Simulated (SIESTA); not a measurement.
## Mg3Si under changes of volume

One of the cells (20.050 Å³/atom); the others are scaled copies at fixed shape and fractional positions:

```xyz
4
Lattice="3.1273 0.0000 0.0000 0.0000 4.9352 0.0000 0.0000 0.0000 5.1963" Properties=species:S:1:pos:R:3 pbc="T T T"
Si    1.5636    0.0000    0.8541
Mg    1.5636    2.4676    4.3721
Mg    0.0000    2.4676    1.6965
Mg    0.0000    0.0000    3.4700
```

The cell comes from a database or a generator and needn't be the stable form of this composition.

| Property | Result |
| --- | --- |
| Program | SIESTA 5.4.2 |
| Functional | LDA |
| Potentials or basis | PseudoDojo 0.4 standard (LDA files) |
| Basis | DZP (energy shift 0.003 Ry; two zetas on semicore shells) |
| Grid cutoff | 800 Ry |
| Energy shift | 0.003 Ry |
| k mesh | 9 × 6 × 5 |
| Occupations | fermi-dirac, width 0.05 eV |
| Spin | no spin polarisation |

```csv
volume (Å³/atom),energy over the lowest point (meV/atom),pressure (GPa),largest force (eV/Å)
18.847,?,?,?
19.248,1.49,1.1,0.058
19.649,0.00,0.1,0.050
20.050,0.95,-0.8,0.044
20.451,4.10,-1.7,0.037
20.852,9.23,-2.4,0.038
21.252,16.14,-3.1,0.039
```

Question: What does the run at 18.847 Å³/atom give?

Answer: Energy over the lowest point 5.70 meV/atom; pressure 2.3 GPa; largest force 0.065 eV/Å.

Worked out: A Birch-Murnaghan fit of order 3 (a polynomial in V^(-2/3)) to the other rows has its minimum at 19.69 Å³/atom with B0 = V·E''(V) = 47 GPa and B' = 4.0 at fixed shape and positions, which overstates the stiffness. It gives 5.68 meV/atom at 18.847 Å³/atom, against the run's 5.70, and -dE/dV = 2.3 GPa, against 2.3.

Energies are extrapolated to zero smearing.

Caveats: the basis of atomic orbitals isn't converged, which shifts pressures, moduli and gaps.

Cost: 7 timed runs behind this (LDA single point; inputs of 4 atoms) took 44 to 52 s of wall time each (median 48 s), on one thread of Arm Neoverse V2. Launch command of the longest: `siesta < Mg3Si.fdf > Mg3Si.out 2>&1`. The hosts were shared with other jobs.
